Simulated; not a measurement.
The system is CoPd.

```
Pd Co
1.0
     1.34593    0.77707    4.29392
    -1.34593    0.77707    4.29392
     0.00000   -1.55415    4.29392
Pd Co
1 1
Direct
  0.50000 0.50000 0.50000
  0.00000 0.00000 0.00000
```

The cell comes from a database or a generator and needn't be the stable form of this composition.

Base run:

| Item | Value |
| --- | --- |
| Program | unnamed code |
| Functional | PBEsol |
| Potentials or basis | built-in PAW |
| Cutoff | 420 eV (not typed: the program's choice for these potentials) |
| k mesh | 10 × 10 × 10 |
| Occupations | fermi-dirac, width 0.05 eV |
| Spin | collinear spin, ferromagnetic start |
| Starting moments | [0.0, 2.0] μB |
| Fixed moment | 2 μB |

Its results: pressure -10.3 GPa; site moments Pd +0.19; Co +1.91 μB.

Task: The run is repeated on the same cell with these changes: fixed moment from 2 μB to 1 μB; moments at the start from [0.0, 2.0] to [0.0, 1.0]. What comes out?

Result: Pressure -13.5 GPa; site moments Pd -0.08; Co +1.17 μB.

Caveats: the total moment is fixed, so each spin has its own Fermi level; the PAW data sets come from PBE, with cores solved anew for the run's functional, which leaves a small shift of forces and pressure; the thresholds are loose for stress.

Of two timed runs behind this (PBEsol single point; inputs of 2 atoms), the shorter took 5.8 s of wall time and the longer 8 s, on 2 threads of Intel Xeon Platinum 8488C (Sapphire Rapids). Launch command: `dft run input.yaml --threads 2 --pin off --max-ram 5632MiB --backend cpu --events-out ev --progress --plain --runs-dir out`. The hosts were shared with other jobs. The program was a development build.
